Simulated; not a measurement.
**Gd2CCl (R-3m): zero-pressure volume and bulk modulus with PBE + D3(BJ)**

An exercise on one series of results from a longer session: the logs are not shown, and one member is left open.

Method: DFT PBE + D3(BJ) with U = 6 eV on Gd 4f, scalar-relativistic, plane waves, PAW.

6 further runs of the same task are left out: 1 that didn't finish, 5 set aside as unsound or not needed.

### Starting point

Symmetry: R-3m, No. 166, trigonal system. Conventional cell: a = 3.693 Å, b = 3.693 Å, c = 20.616 Å, α = 90.00°, β = 90.00°, γ = 120.00°. Around C (site symmetry -3m) lie 6 Gd at 2.50 Å. Around Cl (site symmetry -3m) lie 6 Gd at 3.02 Å. Gd (site symmetry 3m) has 3 C at 2.50 Å and 3 Cl at 3.02 Å as nearest neighbours.

As a file:

```cif
data_structure
_symmetry_space_group_name_H-M 'R-3m:H'
_symmetry_Int_Tables_number 166
_cell_length_a 3.6932
_cell_length_b 3.6932
_cell_length_c 20.6158
_cell_angle_alpha 90.000
_cell_angle_beta 90.000
_cell_angle_gamma 120.000
_cell_volume 243.53
loop_
_atom_site_label
_atom_site_type_symbol
_atom_site_symmetry_multiplicity
_atom_site_Wyckoff_symbol
_atom_site_fract_x
_atom_site_fract_y
_atom_site_fract_z
_atom_site_occupancy
C1 C 3 b 0.66667 0.33333 0.83333 1
Cl1 Cl 3 a 0.00000 0.00000 0.00000 1
Gd1 Gd 6 c 0.00000 0.00000 0.77014 1
```

At PBE+U (U_eff = 6 eV on Gd 4f), an earlier run found 1.02 GPa for this cell of 20.294 Å³/atom (8×8×8 mesh), metallic, moments in the atoms' spheres C -0.16; Gd 7.00 μB.

Set-up of the first run:

The input, input.yaml:

```yaml
crystal:
  lattice:
    - [1.8466214968, 1.0661474183, 6.8719360676]
    - [-1.8466214968, 1.0661474183, 6.8719360676]
    - [0.0, -2.1322948366, 6.8719360676]
  atoms:
    - { symbol: C, position: [0.5, 0.5, 0.5] }
    - { symbol: Cl, position: [0.0, 0.0, 0.0] }
    - { symbol: Gd, position: [0.7701423941, 0.7701423941, 0.7701423941], spin: 7.7 }
    - { symbol: Gd, position: [0.2298576059, 0.2298576059, 0.2298576059], spin: 7.7 }
basis:
  ecutwfc: 420
  ecutrho_ratio: 4
kpoints:
  mp_grid: { grid: [8, 8, 8] }
hamiltonian:
  xc: pbe
  dispersion: d3bj
  hubbard: { sites: [{ species: Gd, l: f, u_eff: 6.0 }] }
scf:
  occupations: { method: gaussian, width: 0.05 }
  lower_state_search: "off"
output:
  forces: true
  stress: true
  eigenvalues: true
  populations: true
magnetization:
  spin_polarized: true
relax:
  f_tol: 0.02
  max_steps: 40
  cell: { stress_tol: 0.2, fix: [volume] }
checkpoint:
  read: start.run
  write: ck
  compress: false
  write_wavefunctions: false
  write_every: 100000
```

start.run holds the state of a PBE+U run on this cell.

On the command line:

```
$ dft run input.yaml --threads 4 --pin off --max-ram 6144MiB --backend cpu --events-out ev --progress --plain --runs-dir out
```

Steps of the session up to this table: At the given cell; Stepping to 20.033 Å³/atom; Stepping to 19.721 Å³/atom; Volume × 0.98 of the new zero; Volume × 1.02 of the new zero; Volume × 0.96 of the new zero; Volume × 1.04 of the new zero.

One of the session's tables, all rows but one given; the rest of the session is left out.

It belongs to the step «Energy and pressure against volume». 

```
volume (Å³/atom)  energy (meV/atom)  pressure (GPa)
          18.932               7.52            3.30
          19.326                  ?               ?
          19.721               0.00           -0.07
          20.115               1.81           -1.37
          20.510               6.58           -2.60
```

**Question.** Estimate the row for volume (Å³/atom) = 19.326.

Worked estimate for «energy (meV/atom)». A straight line through the neighbours (18.932, 7.52) and (19.721, 0.00) gives 7.52 + (0.00 − 7.52) × (19.326 − 18.932) / (19.721 − 18.932) = 3.76; a parabola fitted to 3 rows on both sides gives 1.91.

**Answer.** energy (meV/atom): 1.66; pressure (GPa): 1.50. In «energy (meV/atom)» the line misses by +2.10 and the parabola by +0.25.

Caveats from the session: Warnings in the runs' records: filled band counts differ across k points.

Cost: 8 of the runs behind this (inputs of 4 atoms) needed 11 to 40 s of wall time each (median 37 s), on 4 threads of Arm Neoverse V2. Among them: PBE+U fixed-volume relaxation, 25 s. The hosts were shared, and the program was a development build.
